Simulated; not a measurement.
CF3 on a (110) slab of GaAs (F-43m (No. 216)), 4 planes, outer planes GaAs (top) and GaAs (bottom), its top face bare, its bottom face closed with H, 1 a cell of 45.6 Å², relaxed and still whole (its atoms last):

```xyz
24
Lattice="8.0267 0.0000 0.0000 0.0000 5.6757 0.0000 0.0000 0.0000 25.7405" Properties=species:S:1:pos:R:3 pbc="T T T"
Ga    2.0067    2.8379    9.2656
Ga    6.0200    2.8379    9.2656
As    4.0134    1.4189    9.2656
As    0.0000    1.4189    9.2656
Ga    4.0134    0.0000   11.2722
Ga    0.0000    0.0000   11.2722
As    6.0200    4.2568   11.2722
As    2.0067    4.2568   11.2722
Ga    5.9886    2.8666   13.3142
Ga    2.0596    2.9728   13.3783
As    0.0326    1.4918   13.2149
As    3.9990    1.3891   13.2956
Ga    0.0857   -0.3562   14.8040
Ga    3.9036   -0.0622   15.3130
As    1.9912    4.0622   15.5753
As    6.0061    4.2378   15.2999
H     1.9997    3.7520    7.9842
H     6.0250    3.7353    7.9715
H     4.0169    0.5189    8.0441
H    -0.0034    0.5296    8.0357
C     4.2505    0.9131   17.0947
F     5.4846    1.5215   17.1197
F     3.3441    1.8783   17.4231
F     4.2489    0.0166   18.1212
```

Theory: DFT PBE+D3(BJ), scalar-relativistic, plane waves, PAW. Plane waves to 420 eV, a k mesh through Γ of 2×3×1 on the computed 24-atom cell and Gaussian smearing (0.05 eV); collinear spin. A dipole correction removes the field between periodic images along c.

It binds with 1.27 eV a molecule against the clean slab and the free molecule (no zero-point or thermal terms); its shortest contact is C–Ga 2.06 Å. Take first-order desorption with no barrier to adsorption, no reaction on the face and an assumed prefactor of 10^13 s⁻¹.

**Question.** How long does a molecule stay at 473 K?

**Answer.** τ = ν⁻¹·exp(E/k_BT) with k_BT = 0.0408 eV: E/k_BT = 31.2, so τ ≈ 3×10^0 s. It leaves within a purge of seconds.

**Question.** Where does its peak lie in a desorption experiment heated at 1 K/s?

**Answer.** The peak obeys E/(k_B·T_p²) = (ν/β)·exp(−E/k_BT_p). Solving gives T_p ≈ 453 K (E/k_BT_p = 32.6). An error of 0.1 eV in E moves it by about 36 K, and larger molecules have larger prefactors, which lowers it.

**Question.** Is this physisorption or chemisorption?

**Answer.** The tightest contact, C–Ga 2.06 Å, is 1.04 times the sum of covalent radii, and deformation and lateral interaction add up to +0.94 eV. This is chemisorption.

The molecule may also break up before it leaves, which wasn't tried.

Wall time of the runs, where recorded: PBE+D3(BJ) cell relaxation (2 atoms), 5.2 s on 4 threads; PBE+D3(BJ) single point (3 runs, 4 to 24 atoms), 3.9 to 27 s each on 8 threads; PBE+D3(BJ) relaxation (3 runs, 4 to 24 atoms), 71 s to 7.3 min each on 1 to 8 threads. They ran on Arm Neoverse V1 or Intel Xeon 6975P-C (Granite Rapids), where recorded. Launch command of the longest: `dft run input.yaml --threads 8 --pin off --max-ram 20480MiB --backend cpu --events-out ev --progress --plain --runs-dir out`. The times give a sense of scale, and aren't a controlled comparison. Some hosts were shared, and the program was a development build.
